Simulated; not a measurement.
Here is a calculation.

File input.yaml:

```yaml
crystal:
  lattice:
    - [0.0, 2.5267428148, 2.5267428148]
    - [2.5267428148, 0.0, 2.5267428148]
    - [2.5267428148, 2.5267428148, 0.0]
  atoms:
    - { symbol: Si, position_ang: [2.5267428148, 2.5267428148, 2.5267428148], spin: 0.5 }
    - { symbol: Si, position_ang: [3.7901142222, 3.7901142222, 3.7901142222], spin: -0.5 }
kpoints:
  mp_grid: { grid: [8, 8, 8] }
scf:
  occupations: { method: fermi_dirac, width: 0.01 }
hamiltonian:
  xc: r2scan
  pseudopotentials: { kind: all_electron, lapw: { basis_error: 0.001 } }
magnetization:
  spin_polarized: true
output:
  forces: true
  stress: true
relax:
  f_tol: 0.005
  max_steps: 60
  cell: {}
```

Potentials or basis: all-electron LAPW, scalar-relativistic.

Launch:

```sh
$ dft run input.yaml --threads 1 --pin off --max-ram 2560MiB --backend cpu --events-out ev --progress --plain --runs-dir out
```

Task: Estimate the space group after relaxing (to 0.05 Å).

Result: Fd-3m (No. 227).

Task: Estimate the absolute moment.

Result: 0.00 μB per cell.

The path:
```csv
step,energy change (eV),largest force (eV/Å),volume (Å³)
1,0.0000,0.0000,32.26
2,-0.6284,0.0000,37.22
3,-0.7066,0.0000,39.47
4,-0.7125,0.0000,40.24
5,-0.7126,0.0000,40.34
6,-0.7126,0.0000,40.34
```

Caveat: the starting moments weren't kept.

Cost: the r2SCAN cell relaxation behind this (2 atoms in its input) needed 79 s of wall time on one thread of Intel Xeon Platinum 8259CL (Skylake/Cascade Lake), with a peak memory of 0.4 GiB. The host was shared with other jobs. The program was a development build.
